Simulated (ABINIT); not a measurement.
Here is an ABINIT 10.8.3 (patched build) calculation.

Contents of run.abi:

```
# Datasets: ground state, then fixed potential
ndtset 2

# Pseudopotentials
pp_dirpath "./"
pseudos "Se.GGA_PBE-JTH.xml, Ti.GGA_PBE-JTH.xml"

# Structure
acell 3*1.0 Angstrom
rprim
     3.5360000000     0.0000000000     0.0000000000
    -1.7680000000     3.0622658278     0.0000000000
     0.0000000000     0.0000000000     6.0040000000
ntypat 2
znucl 34 22
natom 3
typat 1 1 2
xcart
     3.3410357887     1.9289479116     8.4504379778
    -0.0000000003     3.8578958238     2.8954776745
     0.0000000000     0.0000000000     0.0000000000

# Plane-wave basis
ecut 15.0
pawecutdg 30.0

# Exchange and correlation
ixc -144130

# Bands and occupations
occopt 3
tsmear 0.05 eV

# SCF cycle
nstep 100

# Output
iomode 3
prtwf 0
prteig 0
prtebands 0
enunit 1
prtden1 1

# Dataset 1
kptopt1 1
ngkpt1 9 9 5
nshiftk1 1
shiftk1 0.0 0.0 0.0
nband1 16
tolvrs1 1.0e-9

# Dataset 2: bands along G-M-K-G-A-L-H-A
iscf2 -2
getden2 1
nband2 20
nbdbuf2 2
tolwfr2 1.0e-12
kptopt2 -7
ndivsm2 8
prteig2 1
kptbounds2
     0.0000000000     0.0000000000     0.0000000000
     0.5000000000     0.0000000000     0.0000000000
     0.3333333333     0.3333333333     0.0000000000
     0.0000000000     0.0000000000     0.0000000000
     0.0000000000     0.0000000000     0.5000000000
     0.5000000000     0.0000000000     0.5000000000
     0.3333333333     0.3333333333     0.5000000000
     0.0000000000     0.0000000000     0.5000000000
```

Potentials or basis: JTH PAW PBE v2.0.

Run with:

```sh
$ abinit run.abi > log 2>&1
```

(1) Predict the pressure.

(2) Estimate the largest force.

(3) Predict the band gap on the k mesh.

Results:

(1) 5.5 GPa.

(2) 0.320 eV/Å.

(3) none (metal or under the smearing width).

Caveat: the PAW data sets were made with another functional, which shifts forces and pressure a little.

Cost: the rPW86PBE band structure behind this (3 atoms in its input) took 91 s (wall time) on one thread of Arm Neoverse V1. The host was shared with other jobs, which can slow a run.
